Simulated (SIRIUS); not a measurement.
# TiS2 (P1) in SIRIUS: convergence with lmax of the augmentation

Aim: find how far lmax of the augmentation must go before the results for TiS2 settle, at PBEsol. This setting moves, with any that are tied to it; all else stays.

Program: SIRIUS 7.12.0. These are calculated values, not measurements. Logs are shortened: lines on timing, memory, paths and dates and some standing lists are left out, and cuts for length are marked. The log counts tension as positive stress, the text compression.

### 1 The cell of the first run

The typed cell holds 3 atoms: a = 3.412 Å, b = 3.412 Å, c = 5.695 Å, α = 90.00°, β = 90.00°, γ = 120.00°.

The cell isn't the ideal one: atoms moved at random.

### 2 With lmax of the augmentation 4

Contents of sirius.json:

```json
{
  "control": {
    "processing_unit": "cpu",
    "std_evp_solver_name": "lapack",
    "gen_evp_solver_name": "lapack",
    "verbosity": 2,
    "print_forces": true,
    "ortho_rf": true,
    "use_second_variation": true,
    "rmt_max": 3.0,
    "num_bands_to_print": 24,
    "save_wf": true
  },
  "parameters": {
    "electronic_structure_method": "full_potential_lapwlo",
    "xc_functionals": ["XC_GGA_X_PBE_SOL", "XC_GGA_C_PBE_SOL"],
    "core_relativity": "dirac",
    "valence_relativity": "iora",
    "num_fv_states": 30,
    "smearing": "fermi_dirac",
    "smearing_width": 0.0018374661,
    "pw_cutoff": 20,
    "gk_cutoff": 3.88,
    "lmax_apw": 4,
    "lmax_rho": 8,
    "lmax_pot": 8,
    "num_mag_dims": 0,
    "auto_rmt": 0,
    "ngridk": [6, 6, 4],
    "shiftk": [0, 0, 0],
    "num_dft_iter": 80,
    "energy_tol": 1e-07,
    "density_tol": 1e-05,
    "use_symmetry": true
  },
  "settings": {"tol_ne": 1e-10},
  "iterative_solver": {"type": "exact"},
  "mixer": {"type": "anderson", "beta": 0.5, "max_history": 8},
  "unit_cell": {
    "lattice_vectors": [[6.4477455372, 0.0, 0.0], [-3.2238727686, 5.5839114323, 0.0], [0.0, 0.0, 10.7619902797]],
    "atom_types": ["S", "Ti"],
    "atom_files": {"S": "S.json", "Ti": "Ti.json"},
    "atoms": {
      "S": [[0.669404, 0.332651, 0.749459], [0.339829, 0.659527, 0.255537]],
      "Ti": [[0.017796, -0.002728, -0.000224]]
    }
  }
}
```

Contents of S.json:

```json
{
  "name": "sulphur",
  "symbol": "S",
  "number": 16,
  "mass": 32.065,
  "rmin": 1e-06,
  "rmt": 2.18,
  "nrmt": 800,
  "rinf": 13.52,
  "core": "1s",
  "valence": [
    {"basis": [{"enu": 0.0, "dme": 0, "n": 0, "auto": 0}, {"enu": 0.0, "dme": 1, "n": 0, "auto": 0}]},
    {"l": 0, "n": 1, "basis": [{"enu": -0.0366, "dme": 0, "n": 0, "auto": 0}]},
    {"l": 1, "n": 2, "basis": [{"enu": 0.1, "dme": 0, "n": 0, "auto": 0}]},
    {"l": 2, "n": 3, "basis": [{"enu": 0.1, "dme": 0, "n": 0, "auto": 0}]},
    {"l": 3, "n": 4, "basis": [{"enu": 0.1, "dme": 0, "n": 0, "auto": 0}]}
  ],
  "lo": [
    {
      "l": 0,
      "basis": [{"enu": -0.0366, "dme": 0, "n": 0, "auto": 0}, {"enu": -0.0366, "dme": 1, "n": 0, "auto": 0}]
    },
    {
      "l": 0,
      "basis": [{"enu": -0.0366, "dme": 1, "n": 0, "auto": 0}, {"enu": -0.0366, "dme": 2, "n": 0, "auto": 0}]
    },
    {
      "l": 0,
      "basis": [{"enu": -7.3763, "dme": 0, "n": 2, "auto": 1}, {"enu": -7.3763, "dme": 1, "n": 2, "auto": 1}]
    },
    {
      "l": 0,
      "basis": [{"enu": -0.0366, "dme": 0, "n": 0, "auto": 0}, {"enu": 2.4884, "dme": 0, "n": 0, "auto": 0}]
    },
    {"l": 1, "basis": [{"enu": 0.1, "dme": 0, "n": 0, "auto": 0}, {"enu": 0.1, "dme": 1, "n": 0, "auto": 0}]},
    {
      "l": 1,
      "basis": [{"enu": -5.3882, "dme": 0, "n": 2, "auto": 1}, {"enu": -5.3882, "dme": 1, "n": 2, "auto": 1}]
    },
    {"l": 1, "basis": [{"enu": -5.3882, "dme": 1, "n": 2, "auto": 1}, {"enu": 0.1, "dme": 0, "n": 0, "auto": 0}]},
    {"l": 1, "basis": [{"enu": 0.1, "dme": 0, "n": 0, "auto": 0}, {"enu": 3.9717, "dme": 0, "n": 0, "auto": 0}]},
    {"l": 2, "basis": [{"enu": 0.1, "dme": 0, "n": 0, "auto": 0}, {"enu": 0.1, "dme": 1, "n": 0, "auto": 0}]},
    {"l": 2, "basis": [{"enu": 0.1, "dme": 1, "n": 0, "auto": 0}, {"enu": 0.1, "dme": 2, "n": 0, "auto": 0}]},
    {"l": 2, "basis": [{"enu": 0.1, "dme": 0, "n": 0, "auto": 0}, {"enu": 3.3826, "dme": 0, "n": 0, "auto": 0}]},
    {"l": 3, "basis": [{"enu": 0.1, "dme": 0, "n": 0, "auto": 0}, {"enu": 0.1, "dme": 1, "n": 0, "auto": 0}]}
  ],
  "free_atom": [... radial grid and density of the free atom, the start of the SCF ...]
}
```

Contents of Ti.json:

```json
{
  "name": "titanium",
  "symbol": "Ti",
  "number": 22,
  "mass": 47.867,
  "rmin": 1e-06,
  "rmt": 2.27,
  "nrmt": 800,
  "rinf": 17.51,
  "core": "1s2s2p",
  "valence": [
    {"basis": [{"enu": 0.0, "dme": 0, "n": 0, "auto": 0}, {"enu": 0.0, "dme": 1, "n": 0, "auto": 0}]},
    {"l": 0, "n": 1, "basis": [{"enu": 0.1, "dme": 0, "n": 0, "auto": 0}]},
    {"l": 1, "n": 2, "basis": [{"enu": 0.1, "dme": 0, "n": 0, "auto": 0}]},
    {"l": 2, "n": 3, "basis": [{"enu": 0.1, "dme": 0, "n": 0, "auto": 0}]},
    {"l": 3, "n": 4, "basis": [{"enu": 0.1, "dme": 0, "n": 0, "auto": 0}]}
  ],
  "lo": [
    {"l": 0, "basis": [{"enu": 0.1, "dme": 0, "n": 0, "auto": 0}, {"enu": 0.1, "dme": 1, "n": 0, "auto": 0}]},
    {
      "l": 0,
      "basis": [{"enu": -2.0203, "dme": 0, "n": 3, "auto": 1}, {"enu": -2.0203, "dme": 1, "n": 3, "auto": 1}]
    },
    {"l": 0, "basis": [{"enu": -2.0203, "dme": 1, "n": 3, "auto": 1}, {"enu": 0.1, "dme": 0, "n": 0, "auto": 0}]},
    {"l": 0, "basis": [{"enu": 0.1, "dme": 0, "n": 0, "auto": 0}, {"enu": 3.205, "dme": 0, "n": 0, "auto": 0}]},
    {"l": 1, "basis": [{"enu": 0.1, "dme": 0, "n": 0, "auto": 0}, {"enu": 0.1, "dme": 1, "n": 0, "auto": 0}]},
    {
      "l": 1,
      "basis": [{"enu": -1.1603, "dme": 0, "n": 3, "auto": 1}, {"enu": -1.1603, "dme": 1, "n": 3, "auto": 1}]
    },
    {"l": 1, "basis": [{"enu": -1.1603, "dme": 1, "n": 3, "auto": 1}, {"enu": 0.1, "dme": 0, "n": 0, "auto": 0}]},
    {"l": 1, "basis": [{"enu": 0.1, "dme": 0, "n": 0, "auto": 0}, {"enu": 3.6708, "dme": 0, "n": 0, "auto": 0}]},
    {"l": 2, "basis": [{"enu": 0.1, "dme": 0, "n": 0, "auto": 0}, {"enu": 0.1, "dme": 1, "n": 0, "auto": 0}]},
    {"l": 2, "basis": [{"enu": 0.1, "dme": 1, "n": 0, "auto": 0}, {"enu": 0.1, "dme": 2, "n": 0, "auto": 0}]},
    {"l": 2, "basis": [{"enu": 0.1, "dme": 0, "n": 0, "auto": 0}, {"enu": 3.1274, "dme": 0, "n": 0, "auto": 0}]},
    {"l": 3, "basis": [{"enu": 0.1, "dme": 0, "n": 0, "auto": 0}, {"enu": 0.1, "dme": 1, "n": 0, "auto": 0}]},
    {"l": 3, "basis": [{"enu": 0.1, "dme": 0, "n": 0, "auto": 0}, {"enu": 3.4767, "dme": 0, "n": 0, "auto": 0}]}
  ],
  "free_atom": [... radial grid and density of the free atom, the start of the SCF ...]
}
```

Contents of sirius_start.json:

```json
{
  "control": {
    "processing_unit": "cpu",
    "std_evp_solver_name": "lapack",
    "gen_evp_solver_name": "lapack",
    "verbosity": 1,
    "print_forces": false,
    "ortho_rf": true,
    "use_second_variation": true,
    "rmt_max": 3.0,
    "num_bands_to_print": 24,
    "save_wf": false
  },
  "parameters": {
    "electronic_structure_method": "full_potential_lapwlo",
    "xc_functionals": ["XC_LDA_X", "XC_LDA_C_PW"],
    "core_relativity": "dirac",
    "valence_relativity": "iora",
    "num_fv_states": 30,
    "smearing": "fermi_dirac",
    "smearing_width": 0.0055123983,
    "pw_cutoff": 20,
    "gk_cutoff": 3.1,
    "lmax_apw": 4,
    "lmax_rho": 8,
    "lmax_pot": 8,
    "num_mag_dims": 0,
    "auto_rmt": 0,
    "ngridk": [2, 2, 2],
    "shiftk": [0, 0, 0],
    "num_dft_iter": 30,
    "energy_tol": 0.01,
    "density_tol": 0.05,
    "use_symmetry": true
  },
  "settings": {"tol_ne": 1e-10},
  "iterative_solver": {"type": "exact"},
  "mixer": {"type": "anderson", "beta": 0.5, "max_history": 8},
  "unit_cell": {
    "lattice_vectors": [[6.4477455372, 0.0, 0.0], [-3.2238727686, 5.5839114323, 0.0], [0.0, 0.0, 10.7619902797]],
    "atom_types": ["S", "Ti"],
    "atom_files": {"S": "S.json", "Ti": "Ti.json"},
    "atoms": {
      "S": [[0.669404, 0.332651, 0.749459], [0.339829, 0.659527, 0.255537]],
      "Ti": [[0.017796, -0.002728, -0.000224]]
    }
  }
}
```

Potentials or basis: all-electron FP-LAPW, apw+lo standard.

Launch:

```bash
> OMP_NUM_THREADS=1 sirius.scf --input=sirius_start.json --output=start.json
> OMP_NUM_THREADS=1 sirius.scf --input=sirius.json --output=output.json --task=1
```

It took 2.9 min on 1 thread of Arm Neoverse V1, shared host; peak memory 0.48 GiB.

Results:

```
Free energy                                       : -44903.3901 eV
Largest force                                     : 1.604 eV/Å
Band gap on the k mesh                            : none (metal or under the smearing width)
All electrons inside the program's atomic spheres : Ti 20.04; S 14.47, 14.45 (radii S 2.18, Ti 2.27 bohr)
```

### 3 With lmax of the augmentation 5

Edit sirius.json of step 2 so:

```diff
@@ -23,3 +23,3 @@
     "gk_cutoff": 3.88,
-    "lmax_apw": 4,
+    "lmax_apw": 5,
     "lmax_rho": 8,
```

S.json is that of step 2.

Ti.json is that of step 2.

Edit sirius_start.json of step 2 so:

```diff
@@ -23,3 +23,3 @@
     "gk_cutoff": 3.1,
-    "lmax_apw": 4,
+    "lmax_apw": 5,
     "lmax_rho": 8,
```

Potentials or basis: all-electron FP-LAPW, apw+lo standard.

Launch:

```bash
> OMP_NUM_THREADS=1 sirius.scf --input=sirius_start.json --output=start.json
> OMP_NUM_THREADS=1 sirius.scf --input=sirius.json --output=output.json --task=1
```

Run time: 3.1 min. Hardware: 1 thread of Arm Neoverse V1, shared host; peak memory 0.52 GiB.

Results:

```
Free energy                                       : -44903.0212 eV
Largest force                                     : 0.887 eV/Å
Band gap on the k mesh                            : none (metal or under the smearing width)
All electrons inside the program's atomic spheres : Ti 20.04; S 14.47, 14.45 (radii S 2.18, Ti 2.27 bohr)
```

### 4 With lmax of the augmentation 6

Edit sirius.json of step 3 so:

```diff
@@ -23,3 +23,3 @@
     "gk_cutoff": 3.88,
-    "lmax_apw": 5,
+    "lmax_apw": 6,
     "lmax_rho": 8,
```

S.json is that of step 3.

Ti.json is that of step 3.

Edit sirius_start.json of step 3 so:

```diff
@@ -23,3 +23,3 @@
     "gk_cutoff": 3.1,
-    "lmax_apw": 5,
+    "lmax_apw": 6,
     "lmax_rho": 8,
```

Launch:

```bash
> OMP_NUM_THREADS=1 sirius.scf --input=sirius_start.json --output=start.json
> OMP_NUM_THREADS=1 sirius.scf --input=sirius.json --output=output.json --task=1
```

It took 3.4 min on 1 thread of Arm Neoverse V1, shared host; peak memory 0.56 GiB.

Results:

```yaml
Free_energy: -44902.9134 eV
Largest_force: 0.656 eV/Å
Band_gap_on_the_k_mesh: none (metal or under the smearing width)
All_electrons_inside_the_program's_atomic_spheres: Ti 20.04; S 14.46, 14.45 (radii S 2.18, Ti 2.27 bohr)
```

### 5 With lmax of the augmentation 8

Edit sirius.json of step 4 so:

```diff
@@ -23,3 +23,3 @@
     "gk_cutoff": 3.88,
-    "lmax_apw": 6,
+    "lmax_apw": 8,
     "lmax_rho": 8,
```

S.json is that of step 4.

Ti.json is that of step 4.

Edit sirius_start.json of step 4 so:

```diff
@@ -23,3 +23,3 @@
     "gk_cutoff": 3.1,
-    "lmax_apw": 6,
+    "lmax_apw": 8,
     "lmax_rho": 8,
```

Launch:

```bash
> OMP_NUM_THREADS=1 sirius.scf --input=sirius_start.json --output=start.json
> OMP_NUM_THREADS=1 sirius.scf --input=sirius.json --output=output.json --task=1
```

Run time: 4.1 min. Hardware: 1 thread of Arm Neoverse V1, shared host; peak memory 0.66 GiB.

What came out:

```yaml
Free_energy: -44902.8800 eV
Largest_force: 0.576 eV/Å
Band_gap_on_the_k_mesh: none (metal or under the smearing width)
All_electrons_inside_the_program's_atomic_spheres: Ti 20.03; S 14.46, 14.45 (radii S 2.18, Ti 2.27 bohr)
```

### 6 With lmax of the augmentation 10

Edit sirius.json of step 5 so:

```diff
@@ -23,3 +23,3 @@
     "gk_cutoff": 3.88,
-    "lmax_apw": 8,
+    "lmax_apw": 10,
     "lmax_rho": 8,
```

S.json is that of step 5.

Ti.json is that of step 5.

Edit sirius_start.json of step 5 so:

```diff
@@ -23,3 +23,3 @@
     "gk_cutoff": 3.1,
-    "lmax_apw": 8,
+    "lmax_apw": 10,
     "lmax_rho": 8,
```

Potentials or basis: all-electron FP-LAPW, apw+lo standard.

Launch:

```bash
> OMP_NUM_THREADS=1 sirius.scf --input=sirius_start.json --output=start.json
> OMP_NUM_THREADS=1 sirius.scf --input=sirius.json --output=output.json --task=1
```

Run time: 5.1 min. Hardware: 1 thread of Arm Neoverse V1, shared host; peak memory 0.79 GiB.

Results:

| Quantity | Value |
| --- | --- |
| Free energy | -44902.8769 eV |
| Largest force | 0.570 eV/Å |
| Band gap on the k mesh | none (metal or under the smearing width) |
| All electrons inside the program's atomic spheres | Ti 20.03; S 14.46, 14.45 (radii S 2.18, Ti 2.27 bohr) |

### 7 With lmax of the augmentation 12

Edit sirius.json of step 6 so:

```diff
@@ -23,3 +23,3 @@
     "gk_cutoff": 3.88,
-    "lmax_apw": 10,
+    "lmax_apw": 12,
     "lmax_rho": 8,
```

S.json is that of step 6.

Ti.json is that of step 6.

Edit sirius_start.json of step 6 so:

```diff
@@ -23,3 +23,3 @@
     "gk_cutoff": 3.1,
-    "lmax_apw": 10,
+    "lmax_apw": 12,
     "lmax_rho": 8,
```

Launch:

```bash
> OMP_NUM_THREADS=1 sirius.scf --input=sirius_start.json --output=start.json
> OMP_NUM_THREADS=1 sirius.scf --input=sirius.json --output=output.json --task=1
```

Run time: 6.4 min. Hardware: 1 thread of Arm Neoverse V1, shared host; peak memory 0.96 GiB.

It converged, with:

- Free energy: -44902.8767 eV
- Largest force: 0.570 eV/Å
- Band gap on the k mesh: none (metal or under the smearing width)
- All electrons inside the program's atomic spheres: Ti 20.03; S 14.46, 14.45 (radii S 2.18, Ti 2.27 bohr)

(Continued in part 2 of 2.)
